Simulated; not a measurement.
EuIrGe₃

The computed numbers are results of PBE+U (U_eff = 7 eV on Eu 4f), scalar-relativistic (collinear spin) in a plane-wave PAW code at 420 eV, 8×8×8 k-mesh, Gaussian smearing of 0.05 eV; PAW files: the program's generated set soft_2.

```yaml
crystal:
  lattice:
    - [-2.24289, 2.24289, 5.08086]
    - [2.24289, -2.24289, 5.08086]
    - [2.24289, 2.24289, -5.08086]
  atoms:
    - { symbol: Eu, position: [0.99967, 0.99967, 0.00000] }
    - { symbol: Ge, position: [0.24444, 0.74444, 0.50000] }
    - { symbol: Ge, position: [0.74444, 0.24444, 0.50000] }
    - { symbol: Ge, position: [0.58550, 0.58550, 0.00000] }
    - { symbol: Ir, position: [0.34854, 0.34854, 0.00000] }
```

The chain of runs began from a structure of the Materials Project database, expanded in volume; all values here are this work's own. Such entries can be computed or ordered models and not known phases.

Magnetic state: ferromagnetic, site spin moments Eu 6.92 μB.

The pressure at this geometry is 0.3 GPa.

Question: Which orbitals carry the states at the Fermi level, and how many states are there?

Answer: Within 0.1 eV of it: Ge 4p 47 %, Ir 5d 25 %, Eu 5d 15 % (shares among the projected shells). The density of states at the Fermi level is about 1.7 states/eV per cell, averaged over 0.3 eV.

Density of states (tetrahedra, averaged over 0.5 eV; states/eV per cell of 5 atoms; energy in eV from the Fermi level; projections on Löwdin-orthogonalised atomic orbitals, summed over sites):

```
    E  total  Ge 4p  Eu 4f up  Ir 5d up  Ir 5d down  Eu 5d up
-6.60    0.0    0.0       0.0       0.0         0.0       0.0
-6.10    0.0    0.0       0.0       0.0         0.0       0.0
-5.60    0.2    0.1       0.0       0.0         0.0       0.0
-5.10    0.8    0.5       0.0       0.1         0.1       0.0
-4.60    2.3    1.2       0.0       0.4         0.3       0.0
-4.10    4.9    2.2       0.0       1.0         1.2       0.1
-3.60    4.1    1.6       0.1       1.0         1.0       0.1
-3.10    3.1    1.0       0.1       0.8         0.9       0.1
-2.60    6.1    1.1       1.6       1.6         1.3       0.1
-2.10   15.3    1.1      11.5       0.9         1.1       0.1
-1.60    4.0    1.5       0.5       0.7         0.7       0.2
-1.10    2.8    1.1       0.1       0.5         0.4       0.2
-0.60    3.1    1.4       0.1       0.4         0.4       0.3
-0.10    1.8    0.8       0.0       0.2         0.2       0.1
 0.40    1.5    0.7       0.0       0.2         0.2       0.1
 0.90    1.7    0.9       0.0       0.2         0.2       0.1
 1.40    1.2    0.6       0.0       0.1         0.1       0.1
 1.90    2.0    0.8       0.0       0.2         0.1       0.4
 2.40    2.9    1.0       0.0       0.2         0.2       0.4
 2.90    3.2    1.1       0.0       0.2         0.1       0.7
 3.40    4.2    1.7       0.0       0.2         0.2       0.7
 3.90    3.6    1.4       0.0       0.1         0.1       0.9
```

For elements this heavy, spin–orbit coupling would shift levels and gaps; it isn't included here. Site moments are of spin, integrated over atomic spheres. Only parallel moments were tried, so the real magnetic order may be another.

Cost: of two timed runs behind this (inputs of 5 atoms), the shorter needed 6.6 s of wall time and the longer 36 s, on 4 threads of AMD EPYC 9R45 (Zen 5). Among them: PBE+U single point, 6.6 s. Launch command: `dft run input.yaml --threads 4 --pin off --max-ram 7168MiB --backend cpu --events-out ev --progress --plain --runs-dir out`. The hosts were shared, and the program was a development build.
